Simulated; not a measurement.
The system is EuGe3Rh.

```
Eu Rh Ge
1.0
    -2.20492    2.20492    5.03500
     2.20492   -2.20492    5.03500
     2.20492    2.20492   -5.03500
Eu Rh Ge
1 1 3
Direct
  0.00196 0.00196 0.00000
  0.34877 0.34877 0.00000
  0.58654 0.58654 0.00000
  0.74427 0.24427 0.50000
  0.24427 0.74427 0.50000
```

The cell is a database's computed one.

Base run:

- Program: an electronic-structure code
- Functional: PBE
- Potentials or basis: built-in PAW
- Cutoff: 420 eV (not typed: the program's choice for these potentials)
- k mesh: 9 × 9 × 9
- Occupations: gaussian, width 0.012 eV
- Spin: collinear spin, ferromagnetic start
- Starting moments: [7.0, 0.6, 0.0, 0.0, 0.0] μB

Its results: band gap on the k mesh none (metal or under the smearing width); pressure 1.7 GPa; net moment 6.69 μB per cell; site moments Eu +6.68; Rh -0.04; Ge -0.01, -0.02 μB; largest force 0.055 eV/Å.

**Question.** The run is repeated on the same cell with these changes: functional from PBE to LDA; occupations from gaussian, width 0.012 eV to fermi-dirac, width 0.05 eV. What comes out?

**Answer.** Band gap on the k mesh none (metal or under the smearing width); pressure -5.5 GPa; net moment 6.72 μB per cell; site moments Eu +6.67; Rh -0.03; Ge -0.01 μB; largest force 0.205 eV/Å.

Caveats: spin-orbit coupling is left out, which moves the levels of the heavy elements; without U or exact exchange the f levels are misplaced, which can close gaps and shift moments and volumes; the PAW data sets come from PBE, with cores solved anew for the run's functional, which leaves a small shift of forces and pressure (some runs).

Wall times with 5 atoms in the input: PBE single point, 22 s on 2 threads of AMD EPYC 9R45 (Zen 5); LDA band structure, 95 s on 2 threads of Intel Xeon Platinum 8488C (Sapphire Rapids). Launch command: `dft run input.yaml --threads 2 --pin off --max-ram 5632MiB --backend cpu --events-out ev --progress --plain --runs-dir out`. This isn't a like-for-like benchmark. The hosts were shared, so the times are rough. The program was a development build.
